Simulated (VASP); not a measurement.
A run of VASP 6.6.1:

File INCAR:

```
SYSTEM = YN
  ALGO = Fast
  EDIFF = 1E-6
  ENCUT = 520
  GGA = PE
  ISIF = 2
  ISMEAR = 0
  LASPH = .True.
  LCHARG = .True.
  LELF = .True.
  LREAL = .False.
  LVHAR = .True.
  LWAVE = .False.
  NBANDS = 15
  NELM = 100
  PREC = Accurate
  SIGMA = 0.03
```

The input KPOINTS:

```
k-points
0
Gamma
  12 12 12
  0 0 0
```

File POSCAR:

```
YN
1.0
   -0.0731550000      2.4385000000      2.4385000000
    2.3653450000      0.0000000000      2.3653450000
    2.4385000000      2.4385000000     -0.0731550000
Y N
1 1
Direct
    0.0000000000      0.0000000000      0.0000000000
    0.5000000000      0.5000000000      0.5000000000
```

Potentials or basis: VASP PAW PBE potentials, release 64 (Y_sv, N).

Launch:

```sh
$ cat potpaw_PBE.64/Y_sv/POTCAR potpaw_PBE.64/N/POTCAR > POTCAR
$ mpirun -np 1 vasp_std > vasp.out
```

Hardware: 1 thread of Intel(R) Xeon(R) 6975P-C (Granite Rapids), on a shared host.

Task: How long does it take, and how much memory?

Result: Run time: 74 s on 1 thread of Intel(R) Xeon(R) 6975P-C (Granite Rapids), with other jobs on the host, peak memory 0.28 GiB. Counts: scf iterations 16, k points 280.
